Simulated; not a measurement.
Runs of the program on PbF2 (Fluorocronite). It takes space group Fm-3m (No. 225, cubic). Conventional cell: a = 5.927 Å, b = 5.927 Å, c = 5.927 Å, α = 90.00°, β = 90.00°, γ = 90.00°. Pb (site symmetry m-3m) has 8 F at 2.57 Å as nearest neighbours. F (site symmetry -43m) is surrounded by 4 Pb at 2.57 Å.

```csv
level,cell,target pressure (GPa),gap on the mesh (eV),pressure (GPa),relaxed volume (Å³/atom)
r2SCAN,relaxed to 20 GPa,20,(a),20.0,-
r2SCAN+D4,relaxed,-,4.93,0.0,(b)
r2SCAN,relaxed,0,4.93,0.0,17.30
r2SCAN,relaxed to 10 GPa,10,4.86,10.0,-
r2SCAN+D3(BJ),relaxed,-,4.93,0.0,17.15
r2SCAN+rVV10,relaxed,-,4.88,0.0,17.05
r2SCAN,relaxed,-,4.93,0.0,17.30
r2SCAN+D3(BJ)-ATM,relaxed,-,4.93,0.0,17.18
```

Alike in all rows: task relaxation of cell and atoms; potentials or basis built-in PAW; no spin polarisation; k mesh 8 × 8 × 8; cutoff (eV) 500; smearing fermi-dirac 0.05 eV.

Problem. Estimate the missing entries.

Solution. (a) 4.74; (b) 17.51.

Caveats: the plane-wave basis is chosen anew once the cell has moved, so the energies of steps on either side of that aren't comparable; spin-orbit coupling is left out, which as a rule narrows the gap of such compounds by several tenths of an eV; the PAW data sets come from PBE, with cores solved anew for the run's functional, which leaves a small shift of forces and pressure; the volume moved by over 15 % (some runs); the dispersion damping was fitted for another functional or another form of the correction (some runs).

A k mesh can miss the band edges, and the runs leave out spin-orbit coupling on Pb.

Time and hardware: 8 timed runs behind this (inputs of 3 atoms) took 2.9 to 46 s of wall time each (median 5 s), on 2 threads of AMD EPYC 7R43 (Zen 3) or AMD EPYC 9R45 (Zen 5). Of these: r2SCAN+D3(BJ) cell relaxation, 2.9 s; r2SCAN+D4 cell relaxation, 4 s; r2SCAN cell relaxation (4 runs), 2.9 to 46 s each. The times give a sense of scale, and aren't a controlled comparison. The hosts were shared, so the times are rough. The program was a development build.
